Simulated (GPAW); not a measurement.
Runs of GPAW 26.7.0 on Ti2GaC. The structure is hexagonal, space group P6_3/mmc (No. 194). The conventional cell has a = 3.070 Å, b = 3.070 Å, c = 13.337 Å, α = 90.00°, β = 90.00°, γ = 120.00°. Around Ga (site symmetry -6m2) lie 6 Ti at 2.82 Å and 6 Ga at 3.07 Å. Ti (site symmetry 3m) is surrounded by 3 C at 2.11 Å. C (site symmetry -3m) is surrounded by 6 Ti at 2.11 Å. The cell comes from a database or a generator and needn't be the stable form of this composition.

```tsv
task	level	potentials or basis	k mesh	band path	band points	pressure (GPa)	largest force (eV/Å)
band structure	LDA	the program's PAW data sets (release 1.2.1) made for this functional, pw	7 × 7 × 2	GMKGALHA,LM,KH	80	-7.7	(c)
single point	PBEsol	PAW data sets generated in the run's folder for this functional, pw	10 × 10 × 2	-	-	-3.2	0.27
band structure	r2SCAN	GPAW PAW data sets (gpaw-data 1.2.1), pw	7 × 7 × 2	GMKGALHA,LM,KH	80	0.0	(b)
band structure	PBEsol	PAW data sets generated in the run's folder for this functional, pw	7 × 7 × 2	GMKGALHA,LM,KH	80	-3.3	(a)
```

Alike in all rows: no spin polarisation; cell as given; cutoff (eV) 800; smearing fermi-dirac 0.05 eV.

Task: Estimate the missing entries.

Result: (a) 0.26; (b) 0.04; (c) 0.41.

Caveats: the PAW data sets were made with another functional, which shifts forces and pressure a little (some runs).

Not every run made on this cell is shown here.

Wall-clock times with 8 atoms in the input: PBEsol single point, 4.8 min; LDA band structure, 10 min; PBEsol band structure, 12 min; r2SCAN band structure, 23 min. They ran on one thread of Arm Neoverse V1 or Arm Neoverse V2. The times give a sense of scale, and aren't a controlled comparison. The hosts were shared, so the times are rough.
